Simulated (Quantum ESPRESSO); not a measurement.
# SnS (Cmcm) in Quantum ESPRESSO: notebook, part 2 of 2

Quantum ESPRESSO 7.5.

## 5. Single point, LDA, 24.37 Å³/atom

pw.in

```
&CONTROL
  calculation = 'scf'
  prefix = 'pwscf'
  outdir = './tmp'
  pseudo_dir = './pseudo'
  tprnfor = .true.
  tstress = .true.
  disk_io = 'nowf'
/
&SYSTEM
  ibrav = 0
  nat = 4
  ntyp = 2
  ecutwfc = 72
  nbnd = 28
  occupations = 'smearing'
  smearing = 'fd'
  degauss = 0.00367493
/
&ELECTRONS
  conv_thr = 8d-10
  electron_maxstep = 120
  mixing_beta = 0.5
/
ATOMIC_SPECIES
Sn   118.7100 Sn.upf
S     32.0600 S.upf
CELL_PARAMETERS angstrom
   2.0600801175   -5.7014753493    0.0000000000
   2.0600801175    5.7014753493    0.0000000000
   0.0000000000    0.0000000000    4.1489655983
ATOMIC_POSITIONS crystal
Sn     0.1200000000    0.8800000000    0.7500000000
Sn     0.8800000000    0.1200000000    0.2500000000
S      0.3490000000    0.6510000000    0.7500000000
S      0.6510000000    0.3490000000    0.2500000000
K_POINTS automatic
5 5 5 0 0 0
```

On the command line:

```console
$ OMP_NUM_THREADS=1 pw.x -in pw.in > pw.out
```

Run time: 77 s. Hardware: 1 thread of Arm Neoverse V2, shared host; peak memory 0.16 GiB.

It converged, with:

```yaml
Free_energy: -4880.0456 eV
Pressure: -4.8 GPa
Largest_force: 0.437 eV/Å
Band_gap_on_the_k_mesh: 0.90 eV, indirect (least direct gap 1.23 eV)
```

Caveat: spin-orbit coupling is left out, which moves the levels of the heavy elements; an odd mesh through Γ misses points on the zone boundary, where band edges often lie; the cell was measured hot, at 905 K.

## 6. Single point, LDA, 24.86 Å³/atom

pw.in: that of step 5 with these lines changed.

```diff
@@ -28,5 +28,5 @@
 CELL_PARAMETERS angstrom
-   2.0600801175   -5.7014753493    0.0000000000
-   2.0600801175    5.7014753493    0.0000000000
-   0.0000000000    0.0000000000    4.1489655983
+   2.0740000000   -5.7400000000    0.0000000000
+   2.0740000000    5.7400000000    0.0000000000
+   0.0000000000    0.0000000000    4.1770000000
 ATOMIC_POSITIONS crystal
```

Potentials or basis: PseudoDojo 0.4.1 SR LDA standard.

On the command line:

```console
$ OMP_NUM_THREADS=1 pw.x -in pw.in > pw.out
```

Wall time 73 s (1 thread of Arm Neoverse V2, shared host); peak memory 0.17 GiB.

The run converged. Its results:

```
Free energy            : -4879.9805 eV
Pressure               : -5.7 GPa
Largest force          : 0.540 eV/Å
Band gap on the k mesh : 0.94 eV, indirect (least direct gap 1.19 eV)
```

Caveat: spin-orbit coupling is left out, which moves the levels of the heavy elements; an odd mesh through Γ misses points on the zone boundary, where band edges often lie; the cell was measured hot, at 905 K.

## 7. Single point, LDA, 25.36 Å³/atom

pw.in: that of step 6 with these lines changed.

```diff
@@ -28,5 +28,5 @@
 CELL_PARAMETERS angstrom
-   2.0740000000   -5.7400000000    0.0000000000
-   2.0740000000    5.7400000000    0.0000000000
-   0.0000000000    0.0000000000    4.1770000000
+   2.0877354996   -5.7780143529    0.0000000000
+   2.0877354996    5.7780143529    0.0000000000
+   0.0000000000    0.0000000000    4.2046630578
 ATOMIC_POSITIONS crystal
```

On the command line:

```console
$ OMP_NUM_THREADS=1 pw.x -in pw.in > pw.out
```

Wall time 72 s (1 thread of Arm Neoverse V2, shared host); peak memory 0.17 GiB.

The run converged. Its results:

```yaml
Free_energy: -4879.9046 eV
Pressure: -6.5 GPa
Largest_force: 0.636 eV/Å
Band_gap_on_the_k_mesh: 0.97 eV, indirect (least direct gap 1.16 eV)
```

Caveat: spin-orbit coupling is left out, which moves the levels of the heavy elements; an odd mesh through Γ misses points on the zone boundary, where band edges often lie; the cell was measured hot, at 905 K.

## 8. Single point, LDA, 25.86 Å³/atom

pw.in: that of step 7 with these lines changed.

```diff
@@ -28,5 +28,5 @@
 CELL_PARAMETERS angstrom
-   2.0877354996   -5.7780143529    0.0000000000
-   2.0877354996    5.7780143529    0.0000000000
-   0.0000000000    0.0000000000    4.2046630578
+   2.1012926035   -5.8155349779    0.0000000000
+   2.1012926035    5.8155349779    0.0000000000
+   0.0000000000    0.0000000000    4.2319668298
 ATOMIC_POSITIONS crystal
```

On the command line:

```console
$ OMP_NUM_THREADS=1 pw.x -in pw.in > pw.out
```

It took 81 s on 1 thread of Arm Neoverse V2, shared host; peak memory 0.17 GiB.

Results (log left out):

```yaml
Free_energy: -4879.8190 eV
Pressure: -7.3 GPa
Largest_force: 0.727 eV/Å
Band_gap_on_the_k_mesh: 0.99 eV, indirect (least direct gap 1.13 eV)
```

Caveat: spin-orbit coupling is left out, which moves the levels of the heavy elements; an odd mesh through Γ misses points on the zone boundary, where band edges often lie; the cell was measured hot, at 905 K.

## 9. Single point, LDA, 26.35 Å³/atom

pw.in: that of step 8 with these lines changed.

```diff
@@ -28,5 +28,5 @@
 CELL_PARAMETERS angstrom
-   2.1012926035   -5.8155349779    0.0000000000
-   2.1012926035    5.8155349779    0.0000000000
-   0.0000000000    0.0000000000    4.2319668298
+   2.1146769937   -5.8525776007    0.0000000000
+   2.1146769937    5.8525776007    0.0000000000
+   0.0000000000    0.0000000000    4.2589227593
 ATOMIC_POSITIONS crystal
```

Potentials or basis: PseudoDojo 0.4.1 SR LDA standard.

On the command line:

```console
$ OMP_NUM_THREADS=1 pw.x -in pw.in > pw.out
```

It took 82 s on 1 thread of Arm Neoverse V2, shared host; peak memory 0.18 GiB.

Results (log left out):

- Free energy: -4879.7250 eV
- Pressure: -7.9 GPa
- Largest force: 0.811 eV/Å
- Band gap on the k mesh: 1.01 eV, indirect (least direct gap 1.10 eV)

Caveat: spin-orbit coupling is left out, which moves the levels of the heavy elements; an odd mesh through Γ misses points on the zone boundary, where band edges often lie; the cell was measured hot, at 905 K.

## 10. Equation of state, LDA

No new run: the results of the series are fitted here.

What came out:

* Equilibrium volume: 22.46 Å³/atom (rough: see the caveat)
* Bulk modulus at fixed shape and positions: 70 GPa (rough)

Energy against volume, from the lowest point:
```tsv
volume (Å³/atom)	energy (meV/atom)
23.371	0.00
23.869	9.78
24.366	23.00
24.863	39.27
25.360	58.25
25.858	79.64
26.355	103.16
```

Caveat: the minimum lies near or beyond the end of the volumes run; the cell was scaled at fixed shape and fractional positions, which overstates the stiffness of a crystal with free parameters, most of all of layers and chains; the cell was measured hot, at 905 K.
